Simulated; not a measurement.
Computed with DFT PBE, scalar-relativistic, plane waves, PAW. All cells share a 420 eV cutoff and Γ-centred k meshes spaced at most about 0.3 Å⁻¹ (2π included). No spin polarisation.

Temperature and zero-point effects are left out.

Two relaxed structures of Li2Se:

A.

```cif
data_structure
_symmetry_space_group_name_H-M 'Fm-3m'
_symmetry_Int_Tables_number 225
_cell_length_a 6.0061
_cell_length_b 6.0061
_cell_length_c 6.0061
_cell_angle_alpha 90.000
_cell_angle_beta 90.000
_cell_angle_gamma 90.000
_cell_volume 216.66
loop_
_atom_site_label
_atom_site_type_symbol
_atom_site_symmetry_multiplicity
_atom_site_Wyckoff_symbol
_atom_site_fract_x
_atom_site_fract_y
_atom_site_fract_z
_atom_site_occupancy
Li1 Li 8 c 0.25000 0.25000 0.75000 1
Se1 Se 4 a 0.00000 0.00000 0.00000 1
```

B.

```cif
data_structure
_symmetry_space_group_name_H-M 'P-3m1'
_symmetry_Int_Tables_number 164
_cell_length_a 4.1297
_cell_length_b 4.1297
_cell_length_c 4.8280
_cell_angle_alpha 90.000
_cell_angle_beta 90.000
_cell_angle_gamma 120.000
_cell_volume 71.31
loop_
_atom_site_label
_atom_site_type_symbol
_atom_site_symmetry_multiplicity
_atom_site_Wyckoff_symbol
_atom_site_fract_x
_atom_site_fract_y
_atom_site_fract_z
_atom_site_occupancy
Li1 Li 2 d 0.33333 0.66667 0.66260 1
Se1 Se 1 b 0.00000 0.00000 0.50000 1
```

Problem. Which form is favoured at zero pressure, and by what margin per atom?

Solution. A is lower, by 190 meV/atom. A has the anti-fluorite type, space group Fm-3m (No. 225), 18.1 Å³/atom and a gap of 2.98 eV on its mesh; B has space group P-3m1 (No. 164), 23.8 Å³/atom and a gap of 2.23 eV. Counting Se atoms around Li (those within 1.25 times the shortest such distance or 1.15 times the sum of covalent radii), A has Li 4 and B has Li 3. Origin: A, reached from a cell as deposited in COD, among other starts; B, invented. Shaken at random and relaxed again, A came back. Checks on A: no imaginary mode on a 2×2×2 q mesh.

Weakly bound directions are ill-defined at this level, which has no dispersion term (P-3m1), and this can change margins and order among such cells. Kohn–Sham gaps at this level usually fall short of measured ones. Cells without such a test can be saddle points.
